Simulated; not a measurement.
## CsO: strain energy, fitted

CsO, Immm, a = 4.188 Å, b = 6.207 Å, c = 7.299 Å. The structure is a COD entry; whether it is the stable form wasn't checked. The program: LDA, PAW, 420 eV, Γ-centred 8×6×4 mesh on 8 atoms, Gaussian smearing 0.02 eV; no spin polarisation. Series: strain along c alone, the other axes held, atoms relaxed; x is the strain in per cent. y is the free energy over the unstrained cell, V0 = 23.714 Å³/atom.

```tsv
x (%)	y (meV/atom)
-4.5	?
-3.0	4.98
-1.5	1.16
0.0	0.00
1.5	1.14
3.0	4.26
4.5	9.04
```

Q: Fit y = c2 x² + c3 x³ to the other rows, turn c2 into a modulus, and predict the missing energy.

A: Least squares on the rows shown. y = 0.5112 x² − 0.01421 x³. In eV per unit strain² c2 is 5.112; this is C33 with relaxed ions (E = ½ C33 V0 ε²): 2 × 5.112 × 160.2 / (23.714) = 69 GPa. The unstrained cell keeps some stress along the strain, worth a slope of 0.03 meV/atom per %, which the form leaves out. At x = -4.5 the fit asked for gives 11.65 meV/atom. The run gave 11.88 meV/atom, so the fit is 0.23 meV/atom too low, 1.9 % of the span of the series, against an rms of 0.03 meV/atom on the fitted rows. The row lies outside the fitted range. With a term in x⁴ added, a fit to the same known rows predicts 11.46 meV/atom, further off still.

Time and hardware: 14 of the runs behind this (inputs of 8 atoms) needed 22 s to 2.5 min of wall time each (median 70 s), on one thread of Arm Neoverse V1 or Intel Xeon Platinum 8375C (Ice Lake). Of these: LDA single point, 22 s; LDA relaxation (6 runs), 1.7 to 2.5 min each. This isn't a like-for-like benchmark. The hosts were shared, and the program was a development build.
